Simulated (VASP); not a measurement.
# HfO2 (Fm-3m) in VASP: further runs, part 2 of 2

VASP 6.6.1. The steps go on from the part before.

## Step 3: Relaxation of cell and atoms, r2SCAN

Contents of POSCAR:

```
HfO2
1.0
    0.0000000000      2.5488057611      2.5488057611
    2.5488057611      0.0000000000      2.5488057611
    2.5488057611      2.5488057611      0.0000000000
Hf O
1 2
Direct
    0.0000000000      0.0000000000      0.0000000000
    0.2500000000      0.2500000000      0.2500000000
    0.7500000000      0.7500000000      0.7500000000
```

Contents of INCAR.step1:

```
PREC = Accurate
ENCUT = 600
ISMEAR = 0
SIGMA = 0.02
LREAL = False
LASPH = True
NELM = 100
GGA = PE
ALGO = Normal
EDIFF = 1E-4
LWAVE = True
LCHARG = False
```

Contents of INCAR.step2:

```
PREC = Accurate
ENCUT = 600
EDIFF = 1E-6
ISMEAR = 0
SIGMA = 0.02
LREAL = False
LASPH = True
NELM = 100
ALGO = Normal
ISIF = 3
LWAVE = False
LCHARG = False
METAGGA = R2SCAN
LMIXTAU = True
IBRION = 2
NSW = 70
EDIFFG = -0.005
ISTART = 1
```

Contents of KPOINTS:

```
regular mesh
0
Gamma
  8 8 8
```

Potentials or basis: VASP PAW PBE potentials, release 64 (Hf_pv, O).

On the command line:

```console
$ cat potpaw_PBE.64/Hf_pv/POTCAR potpaw_PBE.64/O/POTCAR > POTCAR
$ cp INCAR.step1 INCAR
$ mpirun -np 1 vasp_std > vasp.out
$ cp INCAR.step2 INCAR
$ mpirun -np 1 vasp_std > vasp.out
```

OUTCAR:

```text
PREC = Accurate
   ENCUT = 600
   EDIFF = 1E-6
   ISMEAR = 0
   LREAL = False
   LASPH = True
   NELM = 100
   ISIF = 3
   METAGGA = R2SCAN
   IBRION = 2
   NSW = 70
   EDIFFG = -0.005
   ISTART = 1

 ion  position               nearest neighbor table
   1  0.000  0.000  0.000-   3 2.21   3 2.21   3 2.21   2 2.21   3 2.21   2 2.21   2 2.21   2 2.21

   2  0.250  0.250  0.250-   1 2.21   1 2.21   1 2.21   1 2.21
   3  0.750  0.750  0.750-   1 2.21   1 2.21   1 2.21   1 2.21

  LATTYP: Found a face centered cubic cell.
 ALAT       =     5.0976115222

  Lattice vectors:

 A1 = (   0.0000000000,   2.5488057611,   2.5488057611)
 A2 = (   2.5488057611,   0.0000000000,   2.5488057611)
 A3 = (   2.5488057611,   2.5488057611,   0.0000000000)

Analysis of symmetry for initial positions (statically):
=====================================================================
 Subroutine PRICEL returns:
 Original cell was already a primitive cell.

 Routine SETGRP: Setting up the symmetry group for a
 face centered cubic supercell.

 Subroutine GETGRP returns: Found 48 space group operations
 (whereof 48 operations were pure point group operations)
 out of a pool of 48 trial point group operations.

The static configuration has the point symmetry O_h .

Analysis of symmetry for dynamics (positions and initial velocities):
=====================================================================
 Subroutine PRICEL returns:
 Original cell was already a primitive cell.

 Routine SETGRP: Setting up the symmetry group for a
 face centered cubic supercell.

 Subroutine GETGRP returns: Found 48 space group operations
 (whereof 48 operations were pure point group operations)
 out of a pool of 48 trial point group operations.

The dynamic configuration has the point symmetry O_h .

 Subroutine INISYM returns: Found 48 space group operations
 (whereof 48 operations are pure point group operations),
 and found     1 'primitive' translations

----------------------------------------------------------------------------------------

                                     Primitive cell

  volume of cell :      33.1162

  direct lattice vectors                    reciprocal lattice vectors
     0.000000000  2.548805761  2.548805761    -0.196170304  0.196170304  0.196170304
     2.548805761  0.000000000  2.548805761     0.196170304 -0.196170304  0.196170304
     2.548805761  2.548805761  0.000000000     0.196170304  0.196170304 -0.196170304

  length of vectors
     3.604555675  3.604555675  3.604555675     0.339776933  0.339776933  0.339776933

  position of ions in fractional coordinates (direct lattice)
     0.000000000  0.000000000  0.000000000
     0.250000000  0.250000000  0.250000000
     0.750000000  0.750000000  0.750000000

  ion indices of the primitive-cell ions
   primitive index   ion index
                 1           1
                 2           2
                 3           3

----------------------------------------------------------------------------------------

 KPOINTS: regular mesh

Automatic generation of k-mesh.
 Grid dimensions read from file:
 generate k-points for:    8    8    8

 Generating k-lattice:

[... 55 lines left out ...]
   ISPIN  =      1    spin polarized calculation?
   LNONCOLLINEAR =      F non collinear calculations
   LSORBIT =      F    spin-orbit coupling
   LASPH  =      T    aspherical Exc in radial PAW
   ENCUT  =  600.0 eV  44.10 Ry    6.64 a.u.   7.20  7.20  7.20*2*pi/ulx,y,z
   NELM   =    100;   NELMIN=  2; NELMDL=  0     # of ELM steps
   EDIFF  = 0.1E-05   stopping-criterion for ELM
   LREAL  =      F    real-space projection
   EDIFFG = -.5E-02   stopping-criterion for IOM
   NSW    =     70    number of steps for IOM
   IBRION =      2    ionic relax: 0-MD 1-quasi-New 2-CG
   NFREE  =      1    steps in history (QN), initial steepest desc. (CG)
   ISIF   =      3    stress and relaxation
   ISYM   =      2    0-nonsym 1-usesym 2-fastsym
   POTIM  = 0.5000    time-step for ionic-motion
   TEBEG  =    0.0;   TEEND  =   0.0 temperature during run
   PSTRESS=    0.0 pullay stress
   NELECT =      22.0000    total number of electrons
   NUPDOWN=      -1.0000    fix difference up-down
   EMIN   =  10.00;   EMAX   =-10.00  energy-range for DOS
   EFERMI =   0.00;   METHOD = LEGACY
   ISMEAR =     0;   SIGMA  =   0.02  broadening in eV -4-tet -1-fermi 0-gaus
   EFERMI_NEDOS =   21; number of points for ismear=-14 and -15
   IALGO  =     38    algorithm
   IMIX   =      4    mixing-type and parameters
     AMIX     =   0.40;   BMIX     =  1.00
     AMIX_MAG =   1.60;   BMIX_MAG =  1.00
  volume/ion in A,a.u.               =      11.04        74.49
  Fermi-wavevector in a.u.,A,eV,Ry     =   1.428463  2.699404 27.762776  2.040506
  Thomas-Fermi vector in A             =   2.548522
   LORBIT       =      0    0 simple, 1 ext, 2 COOP (PROOUT), +10 PAW based schemes
   METAGGA = R2SCAN    functional components
   LHFCALC =     F    Hartree Fock is set to
   AEXX    =    0.0000 exact exchange contribution
   IVDW    =     0    specifies the selected vdW correction
   LEPSILON=     F    determine dielectric tensor
   LRPA    =     F    only Hartree local field effects (RPA)
 conjugate gradient relaxation of ions
 non-spin polarized calculation
 Gauss-broadening in eV      SIGMA  =   0.02
  energy-cutoff  :      600.00
  volume of cell :       33.12
 maximum number of plane-waves:      1124
 NGX is ok and might be reduce to    30
   NGX = 15   NGY = 15   NGZ = 15

--------------------------------------- Ionic step        1  -------------------------------------------

 number of electron      21.9999994 magnetization

 Free energy of the ion-electron system (eV)
  ---------------------------------------------------
  ext. energy  EPLUGINS =         0.00000000
  ---------------------------------------------------
  free energy    TOTEN  =       -68.52340711 eV

  energy without entropy =      -68.52340711  energy(sigma->0) =      -68.52340711

------------------------ aborting loop because EDIFF is reached ----------------------------------------

  FORCE on cell =-STRESS in cart. coord.  units (eV):
  Direction    XX          YY          ZZ          XY          YZ          ZX
  --------------------------------------------------------------------------------------
  -------------------------------------------------------------------------------------
  Total       -2.0664649     -2.0664649     -2.0664649     -0.0000000      0.0000000     -0.0000000
  in kB      -99.9766100    -99.9766100    -99.9766100     -0.0000000      0.0000000     -0.0000000
  external PRESSURE =     -99.9766100 kB  Pullay stress =       0.0000000 kB
[... 98 lines left out ...]
--------------------------------------- Ionic step        4  -------------------------------------------

 number of electron      22.0000000 magnetization

 Free energy of the ion-electron system (eV)
  ---------------------------------------------------
  ext. energy  EPLUGINS =         0.00000000
  ---------------------------------------------------
  free energy    TOTEN  =       -68.56397761 eV

  energy without entropy =      -68.56397761  energy(sigma->0) =      -68.56397761

 E-fermi :   4.1978     XC(G=0): -12.7114

 val. band max:        4.1029977397   @ k =   0.5000   0.5000   0.0000
 cond. band min:       8.4672125100   @ k =   0.5000   0.5000   0.0000
 fundamental gap:      4.3642147703
 Fermi energy:         4.1977960212

 k-point     1 :       0.0000    0.0000    0.0000
  band No.  band energies     occupation
      1     -26.4424      2.00000
      2     -26.4424      2.00000
      3     -26.4424      2.00000
      4     -15.7689      2.00000
      5     -12.6538      2.00000
      6      -1.4822      2.00000
      7      -1.4822      2.00000
      8      -1.4822      2.00000
      9       3.4557      2.00000
     10       3.4557      2.00000
     11       3.4557      2.00000
     12       8.5694      0.00000
     13       8.5694      0.00000
     14      10.7583      0.00000
[... 401 lines left out ...]
      2     -26.6402      2.00000
      3     -26.5270      2.00000
      4     -14.1348      2.00000
      5     -13.5441      2.00000
      6      -0.9224      2.00000
      7      -0.5171      2.00000
      8       0.4464      2.00000
      9       1.7768      2.00000
     10       2.6878      2.00000
     11       2.8050      2.00000
     12       9.2596      0.00000
     13       9.7172      0.00000
     14      11.8334      0.00000
     15      12.9500      0.00000

 [... further k-points ...]

------------------------ aborting loop because EDIFF is reached ----------------------------------------

  FORCE on cell =-STRESS in cart. coord.  units (eV):
  Direction    XX          YY          ZZ          XY          YZ          ZX
  --------------------------------------------------------------------------------------
  -------------------------------------------------------------------------------------
  Total       -0.0013373     -0.0013373     -0.0013373     -0.0000000     -0.0000000      0.0000000
  in kB       -0.0672800     -0.0672800     -0.0672800     -0.0000000     -0.0000000      0.0000000
  external PRESSURE =      -0.0672800 kB  Pullay stress =       0.0000000 kB
[... 18 lines left out ...]
  FREE ENERGIE OF THE ION-ELECTRON SYSTEM (eV)
  ---------------------------------------------------
  free  energy   TOTEN  =       -68.5639776111 eV

  energy  without entropy=      -68.5639776111  energy(sigma->0) =      -68.56397761

 reached required accuracy - stopping structural energy minimisation
```

Wall time 2.2 min (1 thread of Intel Xeon 6975P-C (Granite Rapids), shared host); peak memory 0.19 GiB.

What came out:

* Free energy: -68.5640 eV
* Relaxed volume: 10.62 Å³/atom
* Relaxed cell: a = 3.558 Å, b = 3.558 Å, c = 3.558 Å, α = 60.00°, β = 60.00°, γ = 60.00°
* Space group after relaxing (to 0.05 Å): Fm-3m (No. 225)
* Energy gained by relaxing: 13.5 meV/atom
* Ionic steps: 4
* Pressure after relaxing: 0.0 GPa
* Band gap on the k mesh: 4.36 eV, direct

Step by step:
```csv
step,energy change (eV),largest force (eV/Å),pressure (GPa),volume (Å³)
1,0.0000,0.0000,-10.00,33.12
2,0.0720,0.0000,19.87,29.92
3,-0.0406,0.0000,-0.23,31.87
4,-0.0406,0.0000,-0.01,31.85
```

Final structure:
```
CELL_PARAMETERS angstrom
0.00000 2.51578 2.51578
2.51578 0.00000 2.51578
2.51578 2.51578 0.00000
ATOMIC_POSITIONS crystal
Hf 0.00000 0.00000 0.00000
O 0.25000 0.25000 0.25000
O 0.75000 0.75000 0.75000
```

Levels at points of the mesh, in eV from the valence-band top:
```tsv
k point	band 7	band 8	band 9	band 10	band 11	band 12	band 13	band 14	band 15
(0.00, 0.00, 0.00)	-5.59	-5.59	-0.65	-0.65	-0.65	4.47	4.47	6.66	11.30
(0.50, 0.00, 0.00)	-4.49	-3.10	-2.86	-1.92	-1.92	5.19	5.19	7.72	9.70
(0.50, 0.50, 0.00)	-3.63	-3.63	-1.59	-1.59	0.00	4.36	6.14	7.39	8.88
```

Caveat: the PAW data sets were made with another functional, which shifts forces and pressure a little; spin-orbit coupling is left out, which moves the levels of the heavy elements.
